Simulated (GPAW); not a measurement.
The system is Mg.

```
Mg
1.0
     3.20930    0.00000    0.00000
    -1.60465    2.77934    0.00000
     0.00000    0.00000    5.21030
Mg
2
Direct
  0.66667 0.33333 0.75000
  0.33333 0.66667 0.25000
```

* Program: GPAW 26.7.0
* Task: relaxation of cell and atoms
* Functional: PBE
* Dispersion: D3
* Potentials or basis: GPAW PAW data sets (gpaw-data 1.2.1)
* Cutoff: 800 eV
* Basis: pw
* k mesh: 7 × 7 × 4
* Occupations: fermi-dirac, width 0.05 eV
* Spin: no spin polarisation

At the start: pressure -1.5 GPa; volume 23.24 Å³/atom.

Q: How do energy, volume and symmetry change on relaxing?

A: Over 8 steps the energy falls by 11.5 meV/atom and the volume is 22.27 Å³/atom (-4.2 %); space group P6_3/mmc (No. 194, to 0.05 Å).

The path:
```tsv
step	energy change (eV)	largest force (eV/Å)	pressure (GPa)	volume (Å³)
1	0.0000	0.0000	-1.49	46.47
2	-0.0035	0.0000	-1.36	46.26
3	-0.0200	0.0001	0.49	43.83
4	-0.0203	0.0000	0.34	44.00
5	-0.0209	0.0001	0.12	44.27
6	-0.0223	0.0000	-0.11	44.60
7	-0.0230	0.0000	-0.14	44.68
8	-0.0230	0.0000	-0.05	44.54
```

Final structure:
```
Mg
1.0
     3.11047    0.00000    0.00000
    -1.55524    2.69375    0.00000
     0.00000    0.00000    5.31634
Mg
2
Direct
  0.66667 0.33333 0.75000
  0.33333 0.66667 0.25000
```

Caveat: the real-space grid changes only in steps as the cell moves; pairwise dispersion overbinds metals, which lowers pressure and volume.

Run time: a run of the PBE+D3 cell relaxation behind this (2 atoms in its input) took 1.7 min of wall time on one thread of Arm Neoverse V2. The host was shared with other jobs.
